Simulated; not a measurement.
Fe on an Al site in AlP

Level of theory: DFT PBE, scalar-relativistic, plane waves, PAW. (420 eV cutoff, 1×1×1 k-mesh, Gaussian smearing of 0.01 eV, collinear spin)

Host crystal, relaxed:

```
Al P
1.0
     3.88762    0.00000    0.00000
    -1.94381    3.36678    0.00000
     0.00000    0.00000    6.38084
Al P
2 2
Cartesian
  0.0000 2.2445 0.0003
  1.9438 1.1223 3.1907
  0.0000 2.2445 2.3925
  1.9438 1.1223 5.5829
```

Supercell of 72 atoms, rows in host cell vectors: 0 -3 0; -3 0 0; 0 0 -2. Atoms relax at the host's cell, keeping the symmetry that the supercell leaves at the site. The cell is small, so energies carry finite-size errors of tenths of an eV. The zone centre alone is far too coarse a mesh for this cell, so the numbers show that error and aren't the defect's converged properties. The host's Kohn–Sham gap is 1.96 eV.

Starting moments were lost in some runs.

Defect: Fe on an Al site, charge -1.

Command:

```bash
dft run input.yaml --threads 4 --pin off --max-ram 8192MiB --backend cpu --events-out ev --progress --plain --runs-dir out
```

The input:

```yaml
crystal:
  lattice:
    - [5.8314336284, -10.1003393252, 0.0]
    - [-11.6628672567, -1.0e-10, 0.0]
    - [0.0, 0.0, -12.7616848889]
  atoms:
    - { symbol: Fe, position: [0.4444444444, 0.5555555556, 0.5001597075], spin: 4.0 }
    - { symbol: Al, position: [0.4444444444, 0.5555555556, 0.999915715] }
    - { symbol: Al, position: [0.1118738102, 0.5558298981, 0.4998312206] }
    - { symbol: Al, position: [0.1112948161, 0.5554736886, 1.0002221857] }
    - { symbol: Al, position: [0.7772894212, 0.5558298981, 0.4998312206] }
    - { symbol: Al, position: [0.7775122059, 0.5554736886, 1.0002221857] }
    - { symbol: Al, position: [0.4441701019, 0.2227105788, 0.4998312206] }
    - { symbol: Al, position: [0.4445263114, 0.2224877941, 1.0002221857] }
    - { symbol: Al, position: [0.1118738102, 0.2227105788, 0.4998312206] }
    - { symbol: Al, position: [0.1112948161, 0.2224877941, 1.0002221857] }
    - { symbol: Al, position: [0.7777777778, 0.2222222222, 0.50003035] }
    - { symbol: Al, position: [0.7777777778, 0.2222222222, 1.0000974937] }
    - { symbol: Al, position: [0.4441701019, 0.8881261898, 0.4998312206] }
    - { symbol: Al, position: [0.4445263114, 0.8887051839, 1.0002221857] }
    - { symbol: Al, position: [0.1111111111, 0.8888888889, 0.5000546425] }
    - { symbol: Al, position: [0.1111111111, 0.8888888889, 1.0001522992] }
    - { symbol: Al, position: [0.7772894212, 0.8881261898, 0.4998312206] }
    - { symbol: Al, position: [0.7775122059, 0.8887051839, 1.0002221857] }
    - { symbol: Al, position: [0.5550565698, 0.4449434302, 0.2507946049] }
    - { symbol: Al, position: [0.5554904692, 0.4445095308, 0.7492631041] }
    - { symbol: Al, position: [0.2232201937, 0.4449434302, 0.2507946049] }
    - { symbol: Al, position: [0.222352395, 0.4445095308, 0.7492631041] }
    - { symbol: Al, position: [0.8888510006, 0.4443686678, 0.2499919064] }
    - { symbol: Al, position: [0.8888751041, 0.4444168749, 0.7502121311] }
    - { symbol: Al, position: [0.5556313322, 0.1111489994, 0.2499919064] }
    - { symbol: Al, position: [0.5555831251, 0.1111248959, 0.7502121311] }
    - { symbol: Al, position: [0.2222563239, 0.1111793146, 0.2500444517] }
    - { symbol: Al, position: [0.2222560797, 0.111178826, 0.7504180415] }
    - { symbol: Al, position: [0.8888510006, 0.1111489994, 0.2499919064] }
    - { symbol: Al, position: [0.8888751041, 0.1111248959, 0.7502121311] }
    - { symbol: Al, position: [0.5550565698, 0.7767798063, 0.2507946049] }
    - { symbol: Al, position: [0.5554904692, 0.777647605, 0.7492631041] }
    - { symbol: Al, position: [0.2222563239, 0.7777436761, 0.2500444517] }
    - { symbol: Al, position: [0.2222560797, 0.7777439203, 0.7504180415] }
    - { symbol: Al, position: [0.8888206854, 0.7777436761, 0.2500444517] }
    - { symbol: Al, position: [0.888821174, 0.7777439203, 0.7504180415] }
    - { symbol: P, position: [0.4444444444, 0.5555555556, 0.3169039254] }
    - { symbol: P, position: [0.4444444444, 0.5555555556, 0.8122668204] }
    - { symbol: P, position: [0.1111402414, 0.5555906634, 0.3122787062] }
    - { symbol: P, position: [0.1112029576, 0.5553434319, 0.8122930541] }
    - { symbol: P, position: [0.7777837553, 0.5555906634, 0.3122787062] }
    - { symbol: P, position: [0.7774738077, 0.5553434319, 0.8122930541] }
    - { symbol: P, position: [0.4444093366, 0.2222162447, 0.3122787062] }
    - { symbol: P, position: [0.4446565681, 0.2225261923, 0.8122930541] }
    - { symbol: P, position: [0.1111402414, 0.2222162447, 0.3122787062] }
    - { symbol: P, position: [0.1112029576, 0.2225261923, 0.8122930541] }
    - { symbol: P, position: [0.7777777778, 0.2222222222, 0.3123187849] }
    - { symbol: P, position: [0.7777777778, 0.2222222222, 0.8123796373] }
    - { symbol: P, position: [0.4444093366, 0.8888597586, 0.3122787062] }
    - { symbol: P, position: [0.4446565681, 0.8887970424, 0.8122930541] }
    - { symbol: P, position: [0.1111111111, 0.8888888889, 0.3122733841] }
    - { symbol: P, position: [0.1111111111, 0.8888888889, 0.8125106132] }
    - { symbol: P, position: [0.7777837553, 0.8888597586, 0.3122787062] }
    - { symbol: P, position: [0.7774738077, 0.8887970424, 0.8122930541] }
    - { symbol: P, position: [0.5554474427, 0.4445525573, 0.0628722812] }
    - { symbol: P, position: [0.5544234336, 0.4455765664, 0.5612846621] }
    - { symbol: P, position: [0.222438448, 0.4445525573, 0.0628722812] }
    - { symbol: P, position: [0.2244864661, 0.4455765664, 0.5612846621] }
    - { symbol: P, position: [0.8889402022, 0.444547071, 0.0622214913] }
    - { symbol: P, position: [0.8889460725, 0.4445588116, 0.5623598393] }
    - { symbol: P, position: [0.555452929, 0.1110597978, 0.0622214913] }
    - { symbol: P, position: [0.5554411884, 0.1110539275, 0.5623598393] }
    - { symbol: P, position: [0.2222152584, 0.1110971834, 0.0622710563] }
    - { symbol: P, position: [0.2222454597, 0.1111575861, 0.5626616395] }
    - { symbol: P, position: [0.8889402022, 0.1110597978, 0.0622214913] }
    - { symbol: P, position: [0.8889460725, 0.1110539275, 0.5623598393] }
    - { symbol: P, position: [0.5554474427, 0.777561552, 0.0628722812] }
    - { symbol: P, position: [0.5544234336, 0.7755135339, 0.5612846621] }
    - { symbol: P, position: [0.2222152584, 0.7777847416, 0.0622710563] }
    - { symbol: P, position: [0.2222454597, 0.7777545403, 0.5626616395] }
    - { symbol: P, position: [0.8889028166, 0.7777847416, 0.0622710563] }
    - { symbol: P, position: [0.8888424139, 0.7777545403, 0.5626616395] }
  host:
    lattice:
      - [3.8876224189, 0.0, 0.0]
      - [-1.9438112095, 3.3667797751, 0.0]
      - [0.0, 0.0, 6.3808424444]
    atoms:
      - { symbol: Al, position: [0.3333333333, 0.6666666667, 4.68392e-05] }
      - { symbol: Al, position: [0.6666666667, 0.3333333333, 0.5000468392] }
      - { symbol: P, position: [0.3333333333, 0.6666666667, 0.3749531608] }
      - { symbol: P, position: [0.6666666667, 0.3333333333, 0.8749531608] }
total_charge: -1
basis:
  ecutwfc: 420
  xc_grid: 2
kpoints:
  mp_grid: { grid: [1, 1, 1], shift: [0.0, 0.0, 0.0] }
hamiltonian:
  xc: pbe
scf:
  occupations: { method: gaussian, width: 0.01 }
output:
  forces: true
  stress: false
  eigenvalues: true
  populations: true
  charged_corrections:
    defect_position: [0.44444444, 0.55555556, 0.49997658]
    epsilon: [[10.2174, 0.0, 0.0], [0.0, 10.2174, 0.0], [0.0, 0.0, 10.9919]]
magnetization:
  spin_polarized: true
relax:
  adjacent_minimum: "off"
  f_tol: 0.025
  max_steps: 45
```

From the output:

```
Warning: RAYON_NUM_THREADS=4 ignored (pool sized by the plan → 4); use --threads N
Crystal: 72 atoms, lattice volume = 1503.313 Å³
Basis set: ecut = 420 eV, 29401 PW (Γ), exchange–correlation on 160×160×180 points (8 copies of the dense FFT grid, shifted against one another)
Bands: 225, of which v1, the nominal top of the filled ones, is band 151 counted from 1 (150 counted from 0)
Symmetry: 6 space group operations
Space group: P3m1 (ITA 156), of the structure as read, at distance tolerance 1.1e-4 Å
k-points: 1
relax step   1: F+E_penalty+E_count = -50528.11788448 eV  Δ(F+E_penalty+E_count) = +0.000e0 eV  max|allowed force component| = 3.449e-1 eV/Å  Δτ_max = 0.0000 Å
relax step   2: F+E_penalty+E_count = -50528.17675673 eV  Δ(F+E_penalty+E_count) = -5.887e-2 eV  max|allowed force component| = 1.105e-1 eV/Å  Δτ_max = 0.0289 Å
relax step   3: F+E_penalty+E_count = -50528.17905646 eV  Δ(F+E_penalty+E_count) = -2.300e-3 eV  max|allowed force component| = 4.203e-2 eV/Å  Δτ_max = 0.0108 Å
relax step   4: F+E_penalty+E_count = -50528.17924520 eV  Δ(F+E_penalty+E_count) = -1.887e-4 eV  max|allowed force component| = 9.825e-3 eV/Å  Δτ_max = 0.0035 Å
SCF converged after 8 iterations
Free energy (F): -50528.179245 eV
E sigma→0 (E₀):  -50528.176424 eV
Fermi energy:    6.073218 eV
```

The relaxation gained 0.06 eV in 4 steps. It took 87 s on 4 threads of Arm Neoverse V2, with other jobs on the host, peak memory 2.3 GiB.